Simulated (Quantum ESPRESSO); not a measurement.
NbB2 in Quantum ESPRESSO: the effect of Hubbard term

NbB2:

```
CELL_PARAMETERS angstrom
3.08600 0.00000 0.00000
-1.54300 2.67255 0.00000
0.00000 0.00000 3.30600
ATOMIC_POSITIONS crystal
Nb 0.00000 0.00000 0.00000
B 0.66667 0.33333 0.50000
B 0.33333 0.66667 0.50000
```

Alike in all runs:

- Program: Quantum ESPRESSO 7.5
- Task: Hubbard U by linear response
- Functional: PBE
- Potentials or basis: PseudoDojo 0.4.1 SR PBE standard
- Cutoff: 1116 eV
- Density cutoff: 4463 eV
- k mesh: 8 × 8 × 6
- Occupations: cold, width 0.2 eV
- Spin: no spin polarisation
- Start of the occupations: default
- Hubbard projectors: ortho-atomic
- Mixing beta: 0.3
- Most SCF iterations: 120
- SCF threshold: 6e-10 Ry
- q mesh: 2 × 2 × 2

```tsv
Hubbard term	pressure (GPa)
Nb d U = 0.0001 eV	6.7
Nb d U = 2.0 eV	7.3
Nb d U = 4.0 eV	8.0
Nb d U = 6.0 eV	8.8
Nb d U = 8.0 eV	?
```

What does the run with Hubbard term Nb d U = 8.0 eV give?

Pressure 10.0 GPa.

Worked out: A straight line through the other rows of the pressure, of slope 0.35 GPa per eV, extrapolates to 9.5 GPa, against the run's 10.0.

Caveats: U without spin polarisation on a metal has little footing; the U is typed as a test and isn't derived for this compound.

Cost: 5 timed runs behind this (inputs of 3 atoms) took 2 min of wall time each, on 4 MPI ranks of Arm Neoverse V2. The hosts were shared with other jobs.
